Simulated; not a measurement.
Runs of the program on CrTe2. Symmetry: P-3m1, No. 164, trigonal system. Conventional cell: a = 3.863 Å, b = 3.863 Å, c = 6.200 Å, α = 90.00°, β = 90.00°, γ = 120.00°. Te (site symmetry 3m) is surrounded by 3 Cr at 2.71 Å. Cr (site symmetry -3m) is surrounded by 6 Te at 2.71 Å. The cell is a database's computed one.

```csv
task,level,spin,cell,k mesh,smearing,points for each segment of the path,gap on the mesh (eV),pressure (GPa),moment (μB),relaxed volume (Å³/atom),largest force (eV/Å)
relaxation of cell and atoms,BLYP+D3(BJ),"collinear, ferromagnetic start",relaxed,8 × 8 × 5,fermi-dirac 0.05 eV,-,-,0.0,2.40,24.13,-
single point,PBE,"collinear, ferromagnetic start",as given,8 × 8 × 5,gaussian 0.03 eV,-,none,-0.5,2.56,-,0.06
band structure,LDA,"collinear, ferromagnetic start",as given,8 × 8 × 5,fermi-dirac 0.05 eV,14,none,(b),2.49,-,0.43
relaxation of cell and atoms,BLYP+D4,"collinear, ferromagnetic start",relaxed,8 × 8 × 5,fermi-dirac 0.05 eV,-,-,0.0,2.43,25.04,-
relaxation of cell and atoms,LDA,"collinear, ferromagnetic start",relaxed,8 × 8 × 5,fermi-dirac 0.05 eV,-,none,0.0,2.34,23.41,-
band structure,LDA,"non-collinear, ferromagnetic start, SOC",as given,6 × 6 × 4,fermi-dirac 0.05 eV,14,none,-5.8,2.44,-,(a)
single point,PBE,"collinear, ferromagnetic start",as given,8 × 8 × 5,gaussian 0.029 eV,-,none,-0.5,2.56,-,0.06
```

Alike in all rows: potentials or basis built-in PAW; cutoff (eV) 420.

Q: Estimate the missing entries.

A: (a) 0.41; (b) -5.9.

Caveats: a cell with one magnetic atom can't hold antiferromagnetic order, which such compounds often take; the PAW data sets come from PBE, with cores solved anew for the run's functional, which leaves a small shift of forces and pressure (some runs); the plane-wave basis is chosen anew once the cell has moved, so the energies of steps on either side of that aren't comparable (some runs); this functional lacks dispersion, which binds the layers, so the pressure and a relaxed spacing across them are unreliable (some runs); spin-orbit coupling is left out, which moves the levels of the heavy elements (some runs); the thresholds are loose for stress (some runs).

A k mesh can miss the band edges, and rows without SOC leave out spin-orbit coupling on Te.

A gap of «none» marks a metal or a gap under the smearing width.

Wall times with 3 atoms in the input: LDA band structure, 5.3 s; PBE single point (2 runs), 8.1 s each; LDA cell relaxation, 14 s; LDA band structure with spin-orbit coupling, 26 s; BLYP+D3(BJ) cell relaxation, 42 s; BLYP+D4 cell relaxation, 42 s. They ran on 2 threads of AMD EPYC 9R45 (Zen 5) or Intel Xeon Platinum 8175M (Skylake/Cascade Lake). Launch command: `dft run input.yaml --threads 2 --pin off --max-ram 5632MiB --backend cpu --events-out ev --progress --plain --runs-dir out`. This isn't a like-for-like benchmark. The hosts were shared, and the program was a development build.
